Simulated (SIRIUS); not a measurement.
**CuI under changes of volume**

One of the cells (28.515 Å³/atom); the others are scaled copies at fixed shape and fractional positions:

```
I Cu
1.0
     4.31000    0.00000    0.00000
    -2.15500    3.73257    0.00000
     0.00000    0.00000    7.09000
I Cu
2 2
Direct
  0.66667 0.33333 0.88500
  0.33333 0.66667 0.38500
  0.66667 0.33333 0.50000
  0.33333 0.66667 0.00000
```

Measurements of this composition are mostly on another form, of space group No. 216.

- Program: SIRIUS 7.12.0
- Functional: PBEsol
- Potentials or basis: PseudoDojo 0.4.1 PBEsol standard (scalar relativistic)
- Cutoff: 1254 eV
- Density cutoff: 5016 eV
- k mesh: 7 × 7 × 4
- Occupations: fermi-dirac, width 0.05 eV
- Spin: no spin polarisation

```tsv
volume (Å³/atom)	energy over the lowest point (meV/atom)	pressure (GPa)	gap on the mesh (eV)	largest force (eV/Å)
26.804	0.00	-0.7	1.13	0.211
27.374	3.97	-1.6	1.07	0.184
27.945	10.93	-2.4	1.02	0.160
28.515	20.52	-3.0	0.97	0.137
29.085	32.38	-3.6	0.92	0.116
29.655	46.25	-4.2	0.88	0.096
30.226	?	?	?	?
```

What does the run at 30.226 Å³/atom give?

Energy over the lowest point 61.84 meV/atom; pressure -4.6 GPa; gap on the mesh 0.84 eV; largest force 0.077 eV/Å.

Worked out: A Birch-Murnaghan fit of order 3 (a polynomial in V^(-2/3)) to the other rows has its minimum at 26.43 Å³/atom, just outside them, with B0 = V·E''(V) = 48 GPa and B' = 5.1 at fixed shape and positions, which overstates the stiffness. It gives 61.89 meV/atom at 30.226 Å³/atom, against the run's 61.84, and -dE/dV = -4.6 GPa, against -4.6. A straight line through the other rows of the gap, of slope -2.47 eV per unit of ln V, extrapolates to 0.83 eV, against the run's 0.84.

Energies are extrapolated to zero smearing.

Caveats: spin-orbit coupling is left out, which moves the levels of the heavy elements; an odd mesh through Γ misses points on the zone boundary, where band edges often lie.

Timing: 7 timed runs behind this (PBEsol single point; inputs of 4 atoms) took 84 s to 1.7 min of wall time each (median 88 s), on 4 threads of AMD EPYC 7R43 (Zen 3). The hosts were shared with other jobs.
